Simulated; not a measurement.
The elements of this relaxed crystal are hidden behind letters.

```
lattice vectors (Å)
   5.9170    0.0000    0.0000
  -2.9585    5.1243    0.0000
   0.0000    0.0000    4.7598
fractional positions
X 0.1639 0.3279 0.7500
X 0.6721 0.8361 0.7500
X 0.1639 0.8361 0.7500
X 0.8361 0.6721 0.2500
X 0.3279 0.1639 0.2500
X 0.8361 0.1639 0.2500
Z 0.6667 0.3333 0.7500
Z 0.3333 0.6667 0.2500
```

All numbers below come from DFT PBE, scalar-relativistic, plane waves, PAW. Cutoff 420 eV, Γ-centred 6×6×8 mesh (8-atom cell), Gaussian smearing of 0.10 eV, no spin polarisation.

```
Space group                              : P6_3/mmc (No. 194)
Conventional cell                        : a = 5.917 Å, c = 4.760 Å
Volume per atom                          : 18.04 Å³
Density                                  : 6.04 g/cm³
Energy over the elements                 : −0.30 eV/atom
Gap on the 6×6×8 mesh of the 8-atom cell : 0 eV (a metal)
```

Energies are uncorrected and count from the elements' standard states at the same level.

Question: X is a d-block element of period 4 and Z is a p-block element of period 5. Which elements are they?

Answer: X = Ti, Z = Sn, so the formula is Ti3Sn, here in the Ni3Sn (D0_19) type. Density times volume gives a mean mass of 6.04 × 18.04/1.6605 = 65.6 u per atom, and this set has 65.6 u. Ti is surrounded by 8 Ti at 2.91–3.01 Å and 4 Sn at 2.95–2.96 Å; Sn has 12 Ti at 2.95–2.96 Å. Other sets within the hints have nearly the same mass, so mass alone doesn't settle it; this one was computed.

A structure relaxed within its symmetry needn't be a true minimum.

Wall time of the runs with 8 atoms in the input, where recorded: PBE single point (2 runs), 4.4 to 22 s each; PBE cell relaxation, 80 s. They ran on one thread of Arm Neoverse V2. Launch command: `dft run input.yaml --threads 1 --pin off --max-ram 2560MiB --backend cpu --events-out ev --progress --plain --runs-dir out`. The times give a sense of scale, and aren't a controlled comparison. The hosts were shared, so the times are rough. The program was a development build.
